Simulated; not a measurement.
## GaN: moving N off its site

GaN, F-43m, a = 4.548 Å. This isn't the usual stable structure of the compound. The program: PBE, PAW, 420 eV, Γ-centred 10×10×10 mesh on 2 atoms, Gaussian smearing 0.05 eV; no spin polarisation.

```
CELL_PARAMETERS angstrom
0.00000 2.27424 2.27424
2.27424 0.00000 2.27424
2.27424 2.27424 0.00000
ATOMIC_POSITIONS crystal
Ga 0.00000 0.00000 0.00000
N 0.75000 0.75000 0.75000
```

Atom 2 (N) moves by x along the unit vector (0.577, -0.577, -0.577), with its periodic images; all else is held. y is the free energy of the cell over the start, F the force along the path summed over the moved atoms.

| x (Å) | y (meV) | F (eV/Å) |
| --- | --- | --- |
| -0.1000 | ? | ? |
| -0.0750 | 28.4 | 0.71 |
| -0.0500 | 13.1 | 0.50 |
| -0.0250 | 3.4 | 0.27 |
| 0.0000 | 0.0 | 0.00 |
| 0.0250 | 3.7 | -0.30 |
| 0.0500 | 15.6 | -0.65 |
| 0.0750 | 36.5 | -1.03 |
| 0.0875 | 50.7 | -1.24 |
| 0.1000 | 67.7 | -1.47 |

**Question.** Fit y = c2 x² + c3 x³ + c4 x⁴ to the energies of the other rows, give the force constant, and predict energy and force of the missing row.

**Answer.** Least squares on the rows shown. y = 5713 x² + 9603 x³ + 9558 x⁴. The force constant is 2 c2 = 11.4 eV/Å² (for all images moving together, not for a lone atom). With two atoms in a cubic cell this is the optical mode at Γ without the LO field: ω = 521.5 √(2 c2/μ) = 516 cm⁻¹ for μ = 11.66 u. The force −dy/dx at the missing row is 0.89 eV/Å (computed 0.88). At x = -0.1000 the fit asked for gives 48.5 meV. The run gave 48.3 meV, so the fit is 0.2 meV too high, a small miss on the scale of the series.

Cost: 10 runs of about 0.3 core-minutes in all, on Intel Xeon 6975P-C (Granite Rapids) (shared hosts).